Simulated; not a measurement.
input.yaml

```yaml
crystal:
  lattice:
    - [1.3963784679, 0.8061994844, 4.7048699429]
    - [-1.3963784679, 0.8061994844, 4.7048699429]
    - [0.0, -1.6123989687, 4.7048699429]
  atoms:
    - { symbol: Li, position: [0.0, 0.0, 0.0] }
    - { symbol: Al, position: [0.5, 0.5, 0.5] }
    - { symbol: O, position: [0.23860672, 0.23860672, 0.23860672] }
    - { symbol: O, position: [0.76139328, 0.76139328, 0.76139328] }
basis:
  ecutwfc: 500
kpoints:
  mp_grid: { grid: [9, 9, 9] }
hamiltonian:
  xc: r2scan
scf:
  occupations: { method: gaussian, width: 0.02 }
output:
  forces: true
  stress: true
  eigenvalues: true
```

Launched with
```bash
dft run input.yaml --threads 1 --pin off --max-ram 1331MiB --backend cpu --events-out ev --progress --plain --runs-dir out
```

The calculation used an electronic-structure code, DFT r2SCAN, scalar-relativistic, plane waves, PAW.

Part of what the program printed, abridged (final results; tables in files aren't shown):

```
SCF 1 converged in 6 iterations: F = -1889.382513 eV  dr2 = 1.49e-8
SCF converged after 6 iterations
Free energy (F): -1889.382513 eV
Harris-Foulkes:  -1889.382513 eV  (|F-HF|=1.12e-9)
Internal energy: -1889.382513 eV  (E = F + TS)
E sigma→0 (E₀):  -1889.382513 eV
Fermi energy:    9.967472 eV
--- Per-component energies (eV) ---
  E_band       = -77.492408
  E_kinetic    = 411.485015
  E_local      = -746.519878  (includes V_loc(G=0)·N_el)
  E_nonlocal   = 70.145061
  E_hartree    = 265.598645
  E_xc         = -199.430647
  E_vxc        = -265.427797  (∫ρ·V_xc dr)
  E_paw        = -816.118577  (= ΣΔE_a)
  E_vpaw       = -94.785456  (= ΣTr[D̂ρ^β])
  E_aug_tail   = 0.001986  (compensation charges beyond the density's cutoff)
  E_vtau       = 16.413687  (kinetic-family band-sum trace: ∫τ·v_τ [+ j·A + Jᵃ·Aᵃ] dr)
  E_ewald      = -874.420129
  E_core_change = -0.123990  (= ΣΔE_core)
  E_smearing   =  0.000000  (= −TS)
--- Forces (eV/Å), atoms counted from 1 ---
  atom   1  Li     0.00000000     0.00000000     0.00000000
  atom   2  Al     0.00000000     0.00000000     0.00000000
  atom   3  O      0.00000000     0.00000000     0.01787553
  atom   4  O      0.00000000     0.00000000    -0.01787553
--- Stress (GPa, compression-positive) ---
        0.912311       0.000000       0.000000
        0.000000       0.912311       0.000000
        0.000000       0.000000       1.116529
  P = ⅓ Tr σ = 0.9804 GPa (9.804 kbar)
--- Band table (eV; the first three rows and the last of 85) ---
  k-point 0: bands = ["-37.6183", "-13.4644", "-11.3994", "1.2094", "5.1940", "5.1940", "6.0436", "6.0700", "6.0700", "13.7391", "15.5957", "21.6716", "22.9206"]
  k-point 1: bands = ["-37.6139", "-13.3059", "-11.3275", "1.3466", "4.3886", "5.0612", "5.4161", "5.9565", "6.1721", "14.3585", "16.2565", "21.5157", "22.1578"]
  k-point 2: bands = ["-37.6026", "-12.8623", "-11.1571", "1.7003", "2.9130", "4.1201", "4.7493", "5.6736", "6.0080", "15.6259", "17.5551", "20.8647", "21.1407"]
  k-point 84: bands = ["-37.6137", "-13.2021", "-11.5100", "2.4192", "3.9521", "5.0818", "5.1224", "5.5275", "5.9259", "15.4415", "16.5587", "19.7598", "22.3233"]
```

The calculation finished and met its thresholds.

Timing: the r2SCAN single point behind this (4 atoms in its input) took 10 s of wall time on one thread (processor not recorded). The program was a development build.
